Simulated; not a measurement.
GaPO4: field gradients at two levels of theory

Cell: a computed structure from the Materials Project (it need not be an observed phase).

```cif
data_GaPO4
_symmetry_space_group_name_H-M 'P3_121'
_symmetry_Int_Tables_number 152
_cell_length_a 4.8963
_cell_length_b 4.8963
_cell_length_c 11.0897
_cell_angle_alpha 90.000
_cell_angle_beta 90.000
_cell_angle_gamma 120.000
loop_
_atom_site_label
_atom_site_type_symbol
_atom_site_symmetry_multiplicity
_atom_site_Wyckoff_symbol
_atom_site_fract_x
_atom_site_fract_y
_atom_site_fract_z
Ga Ga 3 b 0.5447 0.5447 0.5000
P P 3 a 0.5452 0.5452 0.0000
O7 O 6 c 0.2742 0.4076 0.6289
O13 O 6 c 0.4083 0.3211 0.8923
```

One atom of each set is listed.

First run. Method: Kohn–Sham DFT, PBE, plane waves and PAW, scalar-relativistic, 420 eV cutoff, Γ-centred 5×5×2 k-points, Fermi–Dirac smearing 0.02 eV.

| site | V_zz (10²¹ V/m²) | η |
| --- | --- | --- |
| Ga | 3.05 | 0.49 |
| P | 0.39 | 0.82 |
| O7 | 11.22 | 0.34 |
| O13 | 11.46 | 0.40 |

Second run. The same atoms and settings, except that the functional is r2SCAN and the cutoff is 500 eV.

(1) Given the first result, estimate the second.

## Answers

(1) 

```
site   V_zz     η  change of V_zz
  Ga   3.05  0.50            0.00
   P   0.38  0.92           -0.01
  O7  11.21  0.33           -0.01
 O13  11.45  0.39           -0.01
```

No V_zz moves by more than 0.02.

For the first run: At this cell the PBE pressure is 7 GPa, so with PBE the cell would grow if it were relaxed. The entry's cell may itself be off. The largest force is 0.7 eV/Å, so the atoms aren't at the calculated equilibrium and relaxing them would move these values.
For the second run: The largest force is 0.3 eV/Å, so the atoms aren't at the calculated equilibrium and relaxing them would move these values.

Timing: of two timed runs behind this (inputs of 18 atoms), the shorter needed 27 s of wall time and the longer 56 s, on one thread of Arm Neoverse V2. Launch command: `dft run input.yaml --threads 1 --pin off --max-ram 2560MiB --backend cpu --events-out ev --progress --plain --runs-dir out`. The hosts were shared, so the times are rough. The program was a development build.
